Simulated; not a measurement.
YMn$_{2}$Si$_{2}$: frozen-core PAW against all-electron methods

```yaml
crystal:
  lattice:
    - [-1.96200, 1.96200, 5.22850]
    - [1.96200, -1.96200, 5.22850]
    - [1.96200, 1.96200, -5.22850]
  atoms:
    - { symbol: Y, position: [0.00000, 0.00000, 0.00000] }
    - { symbol: Mn, position: [0.75000, 0.25000, 0.50000] }
    - { symbol: Mn, position: [0.25000, 0.75000, 0.50000] }
    - { symbol: Si, position: [0.37500, 0.37500, 0.00000] }
    - { symbol: Si, position: [0.62500, 0.62500, 0.00000] }
```

Atoms are numbered in the order listed.

Conventional cell: a = 3.924 Å, b = 3.924 Å, c = 10.457 Å, α = 90.00°, β = 90.00°, γ = 90.00°. Y (atom 1) is surrounded by 8 Si at 3.07 Å and 8 Mn at 3.27 Å. Around Mn (atom 2) lie 4 Si at 2.36 Å. Si (atom 4) has 4 Mn at 2.36 Å and 1 Si at 2.61 Å as nearest neighbours.

The geometry is COD entry 1539059, unchecked; take it as a test cell. Its inner coordinates are ideal values, not refined ones.

Other magnetic orders may lie lower; this is the state that the run reached.

All numbers are computed: DFT, PBE, PAW with the program's default frozen-core files, scalar-relativistic; DFT, PBE, all-electron PAW with datasets made for the crystal, scalar-relativistic; DFT, PBE, all-electron LAPW, scalar-relativistic.

For PAW: a Γ-centred 8×8×10 k mesh, Fermi–Dirac smearing of 0.03 eV, cutoff 420 eV, spin-polarised from start moments Mn2 4, Mn3 4 μB; this mesh doesn't keep the crystal's whole symmetry, which leaves small spurious terms. The crystal-made all-electron datasets (AE datasets) take a cutoff of 300 eV at this cell. LAPW targets a basis error of 1 meV/atom. The runs share mesh, smearing and spin set-up. Plane-wave (PAW) pressures include the program's estimate of the Pulay term.

Stress and pressure are positive in compression.

Levels count from the Fermi level.

| quantity | PAW | AE datasets | LAPW |
| --- | --- | --- | --- |
| pressure (GPa) | -2.79 | -2.79 | -2.79 |
| stress xx (GPa) | -2.51 | -2.52 | -2.52 |
| stress zz (GPa) | -3.34 | -3.32 | -3.32 |
| force on Si4, z (eV/Å) | 0.528 | 0.534 | 0.533 |
| moment of the cell (μB) | 3.571 | 3.571 | 3.571 |
| highest filled spin-up level at Γ (eV) | -0.261 | -0.261 | -0.261 |
| lowest empty spin-up level at Γ (eV) | 0.731 | 0.752 | 0.752 |
| highest filled spin-up level at N (eV) | -0.933 | -0.934 | -0.934 |
| lowest empty spin-up level at N (eV) | 0.358 | 0.362 | 0.362 |
| highest filled spin-up level at S (eV) | -1.200 | -1.192 | -1.192 |
| lowest empty spin-up level at S (eV) | 0.255 | 0.257 | 0.257 |

PAW's pressure differs from the LAPW value by about 0.01 GPa or less.

Run times: 3 timed runs behind this (inputs of 5 atoms) took 1.7 to 6.4 min of wall time each, on 2 threads (processor not recorded). The program was a development build.
